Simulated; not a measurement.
# TiSe: how well frozen cores do

Aim: solve TiSe at one geometry with all-electron LAPW, PAW on the default files and datasets made for this crystal, and see where they agree.

Computed with an electronic-structure code (DFT PBE, scalar-relativistic, unless a step's input says otherwise).

## Step 1: The system as given

It takes space group P6_3/mmc (No. 194, hexagonal). Conventional cell: a = 3.559 Å, b = 3.559 Å, c = 6.220 Å, α = 90.00°, β = 90.00°, γ = 120.00°. Ti (site symmetry -3m) has 6 Se at 2.58 Å as nearest neighbours. Se (site symmetry -6m2) is surrounded by 6 Ti at 2.58 Å.

Structure file:

```
Ti Se
1.0
     3.55900    0.00000    0.00000
    -1.77950    3.08218    0.00000
     0.00000    0.00000    6.22000
Ti Se
2 2
Cartesian
  0.0000 0.0000 0.0000
  0.0000 0.0000 3.1100
  0.0000 2.0548 1.5550
  1.7795 1.0274 4.6650
```

Structure: COD 9008919, as refined from experiment and not relaxed.

Atoms are numbered in the order of the input: Ti1, Ti2, Se3, Se4.

## Step 2: All-electron LAPW

File input.yaml:

```yaml
crystal:
  lattice:
    - [3.5589980895, 0.0, 0.0]
    - [-1.7794990448, 3.0821827575, 0.0]
    - [0.0, 0.0, 6.22]
  atoms:
    - { symbol: Ti, position: [0.0, 0.0, 0.0] }
    - { symbol: Ti, position: [0.0, 0.0, 0.5] }
    - { symbol: Se, position: [0.3333333333, 0.6666666667, 0.25] }
    - { symbol: Se, position: [0.6666666667, 0.3333333333, 0.75] }
kpoints:
  mp_grid: { grid: [12, 12, 6] }
  band_path:
    path:
      - [0.0, 0.0, 0.0]
      - [0.5, 0.0, 0.0]
      - [0.3333333333, 0.3333333333, 0.0]
      - [0.0, 0.0, 0.0]
      - [0.0, 0.0, 0.5]
      - [0.5, 0.0, 0.5]
      - [0.3333333333, 0.3333333333, 0.5]
      - [0.0, 0.0, 0.5]
      - [0.5, 0.0, 0.5]
    npoints: 8
scf:
  occupations: { method: fermi_dirac, width: 0.08 }
hamiltonian:
  xc: pbe
  pseudopotentials: { kind: all_electron, lapw: { basis_error: 0.001 } }
output:
  forces: true
  stress: true
  eigenvalues: true
  fatbands: true
  populations: true
  dos: { projected: true, de: 0.2, e_range: [-14, 8] }
```

Log:

```text
Ti: projections on atomic orbitals take those of the free atom 1s2 2s2 2p6 3s2 3p6 3d2 4s2, of charge +0.00 (hamiltonian.pseudopotentials.projection_atoms)
Se: projections on atomic orbitals take those of the free atom 1s2 2s2 2p6 3s2 3p6 3d10 4s2 4p4, of charge +0.00 (hamiltonian.pseudopotentials.projection_atoms)
LAPW: plane waves up to 8.380 Å⁻¹, error target 1.0e-3 eV per atom; small_component_spin mean_spin; Ti in spheres of 1.303 Å, 12 of its electrons in bands, Dirac shells []; Se in spheres of 1.274 Å, 24 of its electrons in bands, Dirac shells []
Engine: dft
Pseudopotentials: kind: all_electron
Pseudopotential: Ti, LAPW, valence charge 12, Koelling and Harmon's equation, gaussian nucleus
Pseudopotential: Se, LAPW, valence charge 24, Koelling and Harmon's equation, gaussian nucleus
Functional definition: PBE
  parameter kappa = 0.804
  parameter beta = 0.06672455060314922
  exchange = pbe_x(kappa = kappa, mu = beta*pi^2/3)
  correlation = pbe_c(beta = beta)
Crystal: 4 atoms, lattice volume = 68.230 Å³
Basis set: ecut = 267.5849040287595 eV, 677 PW (Γ), exchange–correlation at level 2
Bands: 44, of which v1, the nominal top of the filled ones, is band 36 counted from 1 (35 counted from 0)
Symmetry: 24 space group operations
Space group: P63/mmc (ITA 194), of the structure as read, at distance tolerance 4.1e-5 Å
k-points: 76 of 864
Non-local potential: Ti, projectors of the file, none
Non-local potential: Se, projectors of the file, none
Initial density: superposition of atomic densities (chi_scale 0.1, normalization cell, long waves kept (reshape's long-wave potential 0.00 eV rms))
Initial wavefunctions: plane waves of lowest kinetic energy (no species holds an atomic orbital)
Functional: x = pbe(κ = 0.804, μ = 0.2195149727645171), c = pbe(β = 0.06672455060314922)
iter 1 solved again at ethr=3.98e-4 eV; its pass at ethr=1.00e-1 eV (dr2=2.87e-1 eV) is discarded
SCF iter   1: F=—  HF=-178722.278720 eV  |F-HF|=—  |Δ(HF+E_count)|=         —  Δρ=1.84e-2  dr2=2.89e-1  ethr=3.98e-4  ⟨swp⟩=2.7  Hψ=22122  notcnv=0
preconditioner: auto → Kerker (q_TF=auto, 2.753 Å⁻¹)  [metal: Δε(μ)=0.015 eV  Ē_g=7.831 eV  σ=0.080 eV  W_gap=0.05  n_scr=22 (ndim 8)  ℏωp=20.1 eV  f_vac=0.000  D(μ)=3.92/eV (n_scr^D=36)]
SCF iter   2: F=—  HF=-178722.206667 eV  |F-HF|=—  |Δ(HF+E_count)|=   7.21e-2  Δρ=1.24e-2  dr2=1.57e-1  ethr=3.98e-4  ⟨swp⟩=2.0  Hψ=10670  notcnv=0
SCF iter   3: F=—  HF=-178722.190092 eV  |F-HF|=—  |Δ(HF+E_count)|=   1.66e-2  Δρ=8.48e-3  dr2=7.52e-2  ethr=2.18e-4  ⟨swp⟩=2.0  Hψ=10309  notcnv=0
SCF iter   4: F=—  HF=-178722.174558 eV  |F-HF|=—  |Δ(HF+E_count)|=   1.55e-2  Δρ=2.91e-3  dr2=1.00e-2  ethr=1.04e-4  ⟨swp⟩=2.0  Hψ=10243  notcnv=0
SCF iter   5: F=—  HF=-178722.172803 eV  |F-HF|=—  |Δ(HF+E_count)|=         —  Δρ=1.45e-3  dr2=2.03e-3  ethr=1.40e-5  ⟨swp⟩=2.0  Hψ=10245  notcnv=0
the basis was enlarged: its passes take 330.2 KiB over the memory plan, 1 of 1 planned eigensolver slots
SCF iter   6: F=—  HF=-178722.173136 eV  |F-HF|=—  |Δ(HF+E_count)|=   3.33e-4  Δρ=6.40e-4  dr2=2.99e-4  ethr=2.82e-6  ⟨swp⟩=2.0  Hψ=10245  notcnv=0
iter 7 solved again at ethr=3.89e-8 eV; its pass at ethr=4.16e-7 eV (dr2=2.80e-5 eV) is discarded
SCF iter   7: F=—  HF=-178722.173173 eV  |F-HF|=—  |Δ(HF+E_count)|=   3.73e-5  Δρ=2.08e-4  dr2=2.80e-5  ethr=3.89e-8  ⟨swp⟩=2.0  Hψ=17363  notcnv=0
SCF iter   8: F=—  HF=-178722.173200 eV  |F-HF|=—  |Δ(HF+E_count)|=   2.67e-5  Δρ=4.31e-5  dr2=2.18e-6  ethr=3.88e-8  ⟨swp⟩=3.0  Hψ=10966  notcnv=0
SCF iter   9: F=—  HF=-178722.173200 eV  |F-HF|=—  |Δ(HF+E_count)|=   1.03e-7  Δρ=2.09e-5  dr2=4.87e-7  ethr=3.02e-9  ⟨swp⟩=2.8  Hψ=10368  notcnv=0
SCF iter  10: F=-178722.173200 eV  HF=-178722.173200 eV  |F-HF|=7.20e-8  |Δ(HF+E_count)|=   8.17e-8  Δρ=7.97e-6  dr2=7.24e-8  ethr=6.77e-10  ⟨swp⟩=2.0  Hψ=10245  notcnv=0
SCF 1 converged in 10 iterations: F = -178722.173200 eV  dr2 = 7.24e-8
NSCF: frozen V_eff on 65 k-points
SCF converged after 10 iterations
Free energy (F): -178722.173200 eV
Harris-Foulkes:  -178722.173200 eV  (|F-HF|=7.20e-8)
Internal energy: -178722.089601 eV  (E = F + TS)
E sigma→0 (E₀):  -178722.131400 eV
Entropy (-TS):   -0.083599 eV (-20.900 meV/atom)
Fermi energy:    15.376738 eV
--- Per-component energies (eV) ---
  E_band       = -3247.491830
  E_kinetic    = 182309.148514
  E_xc         = -7093.947289
  E_electrostatic = -353937.290826  (all electrons and nuclei)
  E_smearing   = -0.083599  (= −TS)
  E_closure    = 0.000000  (closes the sum)
  E_atoms      = -178697.586115  (free atoms, spherical and without spin; not in F)
  Σ components = -178722.173200   (vs F -178722.173200, Δ=0.00e0)
  Basis errors (estimates in eV, not in F): energy 2.9e-4 per atom: plane waves 2.6e-4 (1.4e-4 summed), levels above the bands 3.9e-20, relativity 3.3e-8, radial functions 3.6e-5, core shells 5.2e-7; eigenvalues (radial functions only) 1.3e-6; not estimated: angular momenta, meshes, grids; target (lapw.basis_error) 1.0e-3; muffin-tin radii Ti 1.303 Å, Se 1.274 Å
--- Forces (eV/Å), atoms counted from 1 ---
  atom   1  Ti    -0.00000000    -0.00000000    -0.00000000
  atom   2  Ti    -0.00000000     0.00000000     0.00000000
  atom   3  Se     0.00000000    -0.00000000     0.00000000
  atom   4  Se    -0.00000000     0.00000000    -0.00000000
  max |Σ_I F_I| component: 6.05e-30 eV/Å
--- Stress (GPa, compression-positive) ---
        1.464970       0.000000       0.000000
       -0.000000       1.464970       0.000000
        0.000000       0.000000      11.076348
  P = ⅓ Tr σ = 4.6688 GPa (46.688 kbar)
--- Band table (eV; the first three rows and the last of 76) ---
  k-point 0: bands = ["-193.8588", "-193.8588", "-133.3317", "-133.3317", "-133.3245", "-133.3245", "-133.3245", "-133.3245", "-41.9996", "-41.9791", "-33.5544", "-33.5544", "-33.5540", "-33.5540", "-33.5462", "-33.5458", "-33.5428", "-33.5428", "-33.5425", "-33.5425", "-18.3954", "-18.3074", "-18.3074", "-18.2832", "-18.2832", "-18.1616", "-0.4964", "0.9020", "7.7318", "11.1498", "11.1498", "13.0273", "13.4830", "13.6795", "13.6795", "14.9192", "14.9192", "14.9519", "14.9519", "16.5460", "16.5460", "17.7087", "18.6780", "18.7790"]
  k-point 1: bands = ["-193.8588", "-193.8588", "-133.3317", "-133.3317", "-133.3245", "-133.3245", "-133.3245", "-133.3245", "-41.9982", "-41.9805", "-33.5544", "-33.5544", "-33.5540", "-33.5540", "-33.5462", "-33.5458", "-33.5428", "-33.5428", "-33.5425", "-33.5425", "-18.3801", "-18.3058", "-18.3058", "-18.2848", "-18.2848", "-18.1776", "-0.4214", "0.7802", "7.9950", "11.2421", "11.2421", "12.1750", "13.2355", "13.2355", "14.0768", "14.9890", "14.9890", "15.3956", "15.3956", "16.5173", "16.5173", "17.1779", "19.1321", "19.1321"]
  k-point 2: bands = ["-193.8588", "-193.8588", "-133.3317", "-133.3317", "-133.3245", "-133.3245", "-133.3245", "-133.3245", "-41.9945", "-41.9842", "-33.5543", "-33.5543", "-33.5541", "-33.5541", "-33.5461", "-33.5459", "-33.5427", "-33.5427", "-33.5426", "-33.5426", "-18.3379", "-18.3014", "-18.3014", "-18.2893", "-18.2893", "-18.2210", "-0.2067", "0.4768", "8.7171", "10.9636", "11.5159", "11.5159", "12.5544", "12.5544", "14.7516", "15.1867", "15.1867", "15.6967", "15.6967", "16.3292", "16.8599", "16.8599", "18.5420", "18.5420"]
  k-point 75: bands = ["-193.8588", "-193.8588", "-133.3317", "-133.3317", "-133.3245", "-133.3245", "-133.3245", "-133.3245", "-41.9816", "-41.9816", "-33.5548", "-33.5548", "-33.5540", "-33.5540", "-33.5450", "-33.5450", "-33.5415", "-33.5415", "-33.5414", "-33.5414", "-18.3598", "-18.3598", "-18.3571", "-18.3571", "-18.2550", "-18.2550", "1.1952", "1.1952", "9.0781", "9.0781", "9.6980", "9.6980", "10.6972", "10.6972", "15.0840", "15.0840", "16.1631", "16.1631", "16.8422", "16.8422", "16.8684", "16.8684", "19.2299", "19.2299"]
--- Löwdin populations: 4 sites ---
  site symbol       q [e]
     0     Ti     21.5826
     1     Ti     21.5826
     2     Se     34.2601
     3     Se     34.2601
  spilling = 0.002809 (of n_electrons = 112.000000)
```

Wall time 39 s (1 thread, shared host).

Read from it: pressure 4.67 GPa; no gap.

At the corners of the path (eV, zero at the Fermi level):

| point | band 33 | band 34 | band 35 | band 36 | band 37 | band 38 | band 39 |
| --- | --- | --- | --- | --- | --- | --- | --- |
| Γ | -1.89 | -1.70 | -1.70 | -0.46 | -0.46 | -0.42 | -0.42 |
| M | -4.49 | -3.41 | -2.04 | -0.29 | 0.69 | 1.09 | 1.28 |
| K | -4.98 | -4.55 | 0.14 | 0.35 | 0.35 | 0.51 | 0.51 |
| Γ | -1.89 | -1.70 | -1.70 | -0.46 | -0.46 | -0.42 | -0.42 |
| A | -3.42 | -3.42 | 0.09 | 0.09 | 0.09 | 0.09 | 0.12 |
| L | -4.01 | -4.01 | -1.05 | -1.05 | 1.22 | 1.22 | 1.43 |
| H | -4.68 | -4.68 | -0.29 | -0.29 | 0.79 | 0.79 | 1.47 |
| A | -3.42 | -3.42 | 0.09 | 0.09 | 0.09 | 0.09 | 0.12 |
| L | -4.01 | -4.01 | -1.05 | -1.05 | 1.22 | 1.22 | 1.43 |

States per cell in windows of 1 eV (zero at the Fermi level; grid of 0.20 eV, so sharp peaks spill over the borders):

| from | to | total | Ti 3d | Se 4p |
| --- | --- | --- | --- | --- |
| -8 | -7 | 0.23 | 0.03 | 0.16 |
| -7 | -6 | 2.68 | 0.35 | 1.97 |
| -6 | -5 | 1.69 | 0.26 | 1.28 |
| -5 | -4 | 5.07 | 1.21 | 3.70 |
| -4 | -3 | 2.04 | 0.51 | 1.48 |
| -3 | -2 | 0.29 | 0.08 | 0.21 |
| -2 | -1 | 0.87 | 0.76 | 0.06 |
| -1 | 0 | 2.75 | 2.45 | 0.10 |
| 0 | 1 | 4.12 | 3.69 | 0.22 |
| 1 | 2 | 6.15 | 5.40 | 0.41 |
| 2 | 3 | 3.62 | 2.60 | 0.58 |
| 3 | 4 | 2.51 | 1.46 | 0.64 |

## Step 3: PAW on the default files

input.yaml, as its differences from that of step 2:

```diff
@@ -28,3 +28,3 @@
   xc: pbe
-  pseudopotentials: { kind: all_electron, lapw: { basis_error: 0.001 } }
+  pseudopotentials: { kind: paw }
 output:
@@ -33,4 +33,5 @@
   eigenvalues: true
-  fatbands: true
+  efg: { contact_densities: true }
   populations: true
+  bader: true
   dos: { projected: true, de: 0.2, e_range: [-14, 8] }
```

Log (excerpt; [...] marks lines left out):

```text
[...]
Pseudopotentials: kind: paw
Pseudopotential: Ti, paw, valence charge 12, recommended cutoff 420 eV (normal)
Pseudopotential: Se, paw, valence charge 16, recommended cutoff 420 eV (normal)
Functional definition: PBE
[...]
Crystal: 4 atoms, lattice volume = 68.230 Å³
Basis set: ecut = 420 eV, 1299 PW (Γ), exchange–correlation on 48×48×90 points (8 copies of the dense FFT grid, shifted against one another)
Bands: 34, of which v1, the nominal top of the filled ones, is band 28 counted from 1 (27 counted from 0)
Symmetry: 24 space group operations
Space group: P63/mmc (ITA 194), of the structure as read, at distance tolerance 4.1e-5 Å
k-points: 76 of 864
[...]
SCF iter   1: F=—  HF=-15941.669006 eV  |F-HF|=—  |Δ(HF+E_count)|=         —  Δρ=2.30e-3  dr2=1.95e-3  ethr=1.77e-3  ⟨swp⟩=5.3  Hψ=9602  notcnv=0
[...]
  atom   2  Ti V_zz =    -2.919020   η = 0.0000   by run symmetry: allowed
            electrostatic potential = -2531.938451 V   contact ρ = 56778.799484 e/Å³
  atom   3  Se V_zz =    +1.393439   η = 0.0000   by run symmetry: allowed
            electrostatic potential = -4714.885843 V   contact ρ = 262867.337258 e/Å³
  atom   4  Se V_zz =    +1.393439   η = 0.0000   by run symmetry: allowed
            electrostatic potential = -4714.885843 V   contact ρ = 262867.337258 e/Å³
--- Band table (eV; the first three rows and the last of 76) ---
[...]
--- Löwdin populations: 4 sites ---
  site symbol       q [e]
     0     Ti     11.5852
     1     Ti     11.5852
     2     Se     16.2558
     3     Se     16.2558
  spilling = 0.005679 (of n_electrons = 56.000000)
--- Bader charges: 4 sites ---
  site symbol  charge [e]  shift [e]
     0     Ti      1.2956     0.0002
     1     Ti      1.2956     0.0002
     2     Se     -1.2956     0.0002
     3     Se     -1.2956     0.0002
  estimated error of the sums over rays = 4.8e-4 e
```

Run time: 29 s. Hardware: 1 thread, shared host.

Read from it: pressure 4.68 GPa; no gap; Vzz Ti1 -2.92 (η = 0.00), Se3 1.39 (η = 0.00) (10²¹ V/m²).

| atom | Bader charge (e) | basin volume (Å³) |
| --- | --- | --- |
| Ti1 | +1.30 | 10.77 |
| Se3 | -1.30 | 23.34 |

## Step 4: Datasets made for this crystal

input.yaml, as its differences from that of step 3:

```diff
@@ -28,3 +28,3 @@
   xc: pbe
-  pseudopotentials: { kind: paw }
+  pseudopotentials: { kind: all_electron, datasets: crystal }
 output:
@@ -34,4 +34 @@
   efg: { contact_densities: true }
-  populations: true
-  bader: true
-  dos: { projected: true, de: 0.2, e_range: [-14, 8] }
```

Log (excerpt; [...] marks lines left out):

```text
[...]
band count auto-derived: 21 (N_el = 20.0; filled up to band 10; 14 by the electrons, moments and atoms)
[...]
Pseudopotentials: kind: all_electron
Pseudopotential: Ti, paw, valence charge 12, recommended cutoff 260 eV (normal), Koelling and Harmon's equation, gaussian nucleus
Pseudopotential: Se, paw, valence charge 16, recommended cutoff 260 eV (normal), Koelling and Harmon's equation, gaussian nucleus
Functional definition: PBE
[...]
Crystal: 4 atoms, lattice volume = 68.230 Å³
Basis set: ecut = 260 eV, 665 PW (Γ), exchange–correlation on 40×40×72 points (8 copies of the dense FFT grid, shifted against one another)
Bands: 21, of which v1, the nominal top of the filled ones, is band 10 counted from 1 (9 counted from 0)
Symmetry: 24 space group operations
Space group: P63/mmc (ITA 194), of the structure as read, at distance tolerance 4.1e-5 Å
k-points: 76 of 864
[...]
--- PAW observables at the nuclei: V_zz in 10²¹ V/m², potentials from the cell's mean, atoms counted from 1 ---
  atom   1  Ti V_zz =    -2.861583   η = 0.0000   by run symmetry: allowed
            electrostatic potential = -2531.901001 V   contact ρ = 56826.207584 e/Å³
  atom   2  Ti V_zz =    -2.861583   η = 0.0000   by run symmetry: allowed
            electrostatic potential = -2531.901001 V   contact ρ = 56826.207584 e/Å³
  atom   3  Se V_zz =    +1.411279   η = 0.0000   by run symmetry: allowed
            electrostatic potential = -4714.814807 V   contact ρ = 262937.780448 e/Å³
  atom   4  Se V_zz =    +1.411279   η = 0.0000   by run symmetry: allowed
            electrostatic potential = -4714.814807 V   contact ρ = 262937.780448 e/Å³
--- Band table (eV; the first three rows and the last of 76) ---
  k-point 0: bands = ["-0.4965", "0.9020", "7.7318", "11.1498", "11.1498", "13.0273", "13.4830", "13.6794", "13.6794", "14.9193", "14.9193", "14.9521", "14.9521", "16.5461", "16.5461", "17.7087", "18.6780", "18.7791", "19.3459"]
[...]
```

Run time: 29 s. Hardware: 1 thread, shared host.

Read from it: pressure 4.67 GPa; no gap; Vzz Ti1 -2.86 (η = 0.00), Se3 1.41 (η = 0.00) (10²¹ V/m²).

| atom | contact density (e/Å³) |
| --- | --- |
| Ti1 | 56826.21 |
| Se3 | 262937.8 |

## Step 5: Comparison

| method | pressure (GPa) | Vzz Ti1 (10²¹ V/m²) | Vzz Se3 (10²¹ V/m²) | SCF cycles, all passes |
| --- | --- | --- | --- | --- |
| LAPW | 4.67 | – | – | 10 |
| PAW | 4.68 | -2.92 | 1.39 | 7 |
| crystal datasets | 4.67 | -2.86 | 1.41 | 9 |

## Step 6: Summary of results

```
           quantity                                           value
           pressure  LAPW 4.67, PAW 4.68, crystal datasets 4.67 GPa
         gap (LAPW)                                            none
Bader charges (PAW)                          Ti1 +1.30, Se3 -1.30 e
```

In words: The pressure of 4.7 GPa pushes the cell to expand, with the atoms held in place. Bands cross the Fermi level: the crystal is a metal at this level. Within 0.3 eV of the Fermi level the largest projected share is Ti 3d (94 %). The projection holds only the free atom's occupied shells (Ti 4s, Ti 3d, Se 4s, Se 4p in this range). The field gradient at Ti1, the largest by crystal datasets, is -2.92 by PAW and -2.86 by crystal datasets (10²¹ V/m²), within 5 %. PAW lies +0.01 GPa from LAPW in pressure.
